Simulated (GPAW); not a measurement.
NdAs in GPAW: convergence with bands over the usual count

Input of the first run (bands over the usual count 0.72); the others differ in this setting and in those tied to it:

File run.py:

```python
from ase import Atoms
from ase.dft.bandgap import bandgap
from ase.io import write
from ase.units import GPa
from gpaw import GPAW, PW

atoms = Atoms(['Nd', 'As'],
              cell=[[0.0, 2.979, 2.979],
                    [2.979, 0.0, 2.979],
                    [2.979, 2.979, 0.0]],
              scaled_positions=[[0.0, 0.0, 0.0],
                                [0.5, 0.5, 0.5]],
              pbc=True)
atoms.set_initial_magnetic_moments([3.0, 0.0])

calc = GPAW(mode=PW(800),
            xc='PBE',
            kpts={'size': (6, 6, 6), 'gamma': True},
            occupations={'name': 'fermi-dirac', 'width': 0.05},
            nbands=16,
            convergence={'density': 1e-05, 'energy': 1e-05},
            maxiter=100,
            txt='gpaw.txt')
atoms.calc = calc
energy = atoms.get_potential_energy()
forces = atoms.get_forces()
stress = atoms.get_stress()
calc.write('gs.gpw')
write('result.traj', atoms)
print(f'Energy: {energy:.6f} eV')
print('Forces (eV/A):')
print(forces.round(4))
print('Stress (GPa):', (stress / GPa).round(3))
print('Moments:', calc.get_magnetic_moments().round(3))
print('Fermi level:', round(calc.get_fermi_level(), 4), 'eV')
print(f'Gap: {bandgap(calc)[0]:.4f} eV, direct: {bandgap(calc, direct=True)[0]:.4f} eV')
```

Potentials or basis: GPAW PAW data sets (gpaw-data 1.2.1), pw.

Command:

```console
$ OMP_NUM_THREADS=1 python run.py
```

Hardware: 1 thread of Arm Neoverse V2, on a shared host.

| bands over the usual count | energy less the tightest run, at zero smearing (meV/atom) | SCF cycles | CPU time (s) | peak memory (GiB) |
| --- | --- | --- | --- | --- |
| 0.72 | 0.00 | 19 | 43 | 0.22 |
| 0.8 | 0.00 | 14 | 40 | 0.23 |
| 0.9 | 0.00 | 14 | 43 | 0.23 |
| 1 | 0.00 | 14 | 46 | 0.23 |
| 1.3 | 0.00 | 14 | 61 | 0.24 |
| 1.7 | 0.00 | 14 | 80 | 0.26 |
| 2.5 | 0.00 | 14 | 120 | 0.28 |

Against the tightest run, the energy stays within 1 meV/atom from 0.72 on. The tightest run that finished is the yardstick and may itself not be fully converged.

Caveat, for the tightest run too: one-centre terms of the f shell are cut off; the magnetic or orbital state may not be the lowest; spin-orbit coupling is left out, which moves the levels of the heavy elements; without U or exact exchange the f levels are misplaced, which can close gaps and shift moments and volumes. The state reached can hang on the start; a lower one may exist.
